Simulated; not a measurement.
Crystal: YSb.

```
CELL_PARAMETERS angstrom
0.00000 3.09500 3.09500
3.09500 0.00000 3.09500
3.09500 3.09500 0.00000
ATOMIC_POSITIONS crystal
Sb 0.00000 0.00000 0.00000
Y 0.50000 0.50000 0.50000
```

```yaml
Program: an electronic-structure code
Task: relaxation of cell and atoms
Functional: revPBE
Dispersion: D3(BJ)
Potentials_or_basis: built-in PAW
Cutoff: "420 eV (not typed: the program's choice for these potentials)"
k_mesh: 8 × 8 × 8
Occupations: fermi-dirac, width 0.05 eV
Spin: no spin polarisation
```

At the start: volume 29.65 Å³/atom.

Problem. Where does the relaxation end?

Solution. It ends after 5 steps and the volume is 28.37 Å³/atom (-4.3 %); space group Fm-3m (No. 225, to 0.05 Å).

Step by step:
| step | energy change (eV) | largest force (eV/Å) | volume (Å³) |
| --- | --- | --- | --- |
| 1 | 0.0000 | 0.0000 | 59.29 |
| 2 | -0.0091 | 0.0000 | 54.85 |
| 3 | -0.0225 | 0.0000 | 56.86 |
| 4 | -0.0225 | 0.0000 | 56.74 |
| 5 | -0.0222 | 0.0000 | 56.74 |

Final structure:
```
Sb Y
1.0
     0.00000    3.04989    3.04989
     3.04989    0.00000    3.04989
     3.04989    3.04989    0.00000
Sb Y
1 1
Direct
  0.00000 0.00000 0.00000
  0.50000 0.50000 0.50000
```

Caveat: the plane-wave basis is chosen anew once the cell has moved, so the energies of steps on either side of that aren't comparable; pairwise dispersion overbinds metals, which lowers pressure and volume; the PAW data sets come from PBE, with cores solved anew for the run's functional, which leaves a small shift of forces and pressure.

Time and hardware: the revPBE+D3(BJ) cell relaxation behind this (2 atoms in its input) needed 3.9 s (wall time) on 2 threads of Intel Xeon Platinum 8488C (Sapphire Rapids), with a peak memory of 0.43 GiB. Command: `dft run input.yaml --threads 2 --pin off --max-ram 5632MiB --backend cpu --events-out ev --progress --plain --runs-dir out`. The host was shared, so the time is rough. The program was a development build.
